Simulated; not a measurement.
CsGeI3: a run of the program with trial settings.

```yaml
crystal:
  lattice:
    - [4.3533663492, -4.2241864609, 0.0]
    - [4.3533663492, 4.2241864609, 0.0]
    - [-0.3242691599, 0.0, 6.1194964228]
  atoms:
    - { symbol: Cs, position: [0.91098662, 0.91098662, 0.5866124] }
    - { symbol: Ge, position: [0.37264984, 0.37264984, 0.13413902] }
    - { symbol: I, position: [0.41162116, 0.41162116, 0.58076908] }
    - { symbol: I, position: [0.91992821, 0.40881417, 0.09323975] }
    - { symbol: I, position: [0.40881417, 0.91992821, 0.09323975] }
basis:
  ecutwfc: "24 Ry"
  xc_grid: 4
kpoints:
  mp_grid: { grid: [1, 1, 1], shift: [0.5, 0.5, 0] }
hamiltonian:
  xc: pbe
scf:
  occupations: { method: fixed }
  max_iter: 30
  convergence: { dr2_threshold: "1e-7 eV" }
output:
  forces: true
  stress: true
  eigenvalues: true
```

Command:

```bash
dft run input.yaml --threads 1 --pin off --max-ram 1331MiB --backend cpu --events-out ev --progress --plain --runs-dir out
```

Output, shortened (HF is the Harris–Foulkes energy, dr2 the density residual in eV):

```text
Warning: basis.ecutwfc = 326.5366 eV is below the records' recommended 420 eV, and the density's cutoff is lower with it unless basis.ecutrho_ratio is high enough to keep the records' density cutoff: compare with a run at a higher cutoff
Warning: output.stress: scf.convergence.dr2_threshold = 1e-7 eV (the SCF's general default) is looser than the 5e-10 eV advised for a printed stress (1e-10 eV for each atom of the cell: 5). What an SCF threshold leaves in a stress goes as its square root …
Pseudopotential: Cs, paw, valence charge 9, recommended cutoff 420 eV (normal)
Pseudopotential: Ge, paw, valence charge 14, recommended cutoff 420 eV (normal)
Pseudopotential: I, paw, valence charge 17, recommended cutoff 420 eV (normal)
Crystal: 5 atoms, lattice volume = 225.068 Å³
Basis set: ecut = 326.5366 eV, 2999 PW (Γ), exchange–correlation on 144×144×160 points (64 copies of the dense FFT grid, shifted against one another)
Bands: 45, of which v1, the nominal top of the filled ones, is band 37 counted from 1 (36 counted from 0)
Symmetry: 2 space group operations
Space group: Cm (ITA 8), of the structure as read, at distance tolerance 6.1e-5 Å
k-points: 1
Initial density: superposition of atomic densities, corrected by the library's trained network
SCF iter   1: HF=-32507.159746 eV  Δρ=1.20e-2  dr2=5.81e-1
SCF iter   2: HF=-32507.046468 eV  Δρ=6.19e-3  dr2=1.19e-1
SCF iter   3: HF=-32507.046882 eV  Δρ=1.76e-3  dr2=8.21e-3
automatic band count: iteration 3 solves 42 bands in place of 45: the levels show a gap, and the empty bands left out lie too high to hold charge; the band table lists the bands solved (type scf.n_extra_bands for more)
SCF iter   4: HF=-32507.051484 eV  Δρ=4.34e-4  dr2=6.21e-4
   ...
SCF iter   7: HF=-32507.051894 eV  Δρ=1.86e-5  dr2=1.42e-6
SCF iter   8: HF=-32507.051895 eV  Δρ=6.15e-6  dr2=1.59e-7
SCF iter   9: F=-32507.051896 eV  HF=-32507.051896 eV  Δρ=1.62e-6  dr2=1.20e-8
SCF 1 converged in 9 iterations: F = -32507.051896 eV  dr2 = 1.20e-8
SCF converged after 9 iterations
Free energy (F): -32507.051896 eV
E sigma→0 (E₀):  -32507.051896 eV
Fermi energy:    4.231484 eV
--- Forces (eV/Å), atoms counted from 1 ---
  atom   1  Cs     0.02170198     0.00000000     0.03319002
  atom   2  Ge    -2.51659091    -0.00000000    -0.40513548
  atom   3  I     -0.01782330     0.00000000     1.01277994
  atom   4  I      1.25638085    -0.93760809    -0.32040887
  atom   5  I      1.25638085     0.93760809    -0.32040887
--- Stress (GPa, compression-positive) ---
        6.223285      -0.000000      -0.410043
       -0.000000       5.847551      -0.000000
       -0.410042      -0.000000      -6.422836
  P = ⅓ Tr σ = 1.8827 GPa (18.827 kbar)
```

The inputs are trials, many of them unsound on purpose. Their numbers show the effect of the settings and aren't properties of the material.

Cost: of two timed runs behind this (PBE single point; inputs of 5 atoms), the shorter took 5.8 s of wall time and the longer 37 s, on one thread (processor not recorded). The program was a development build.
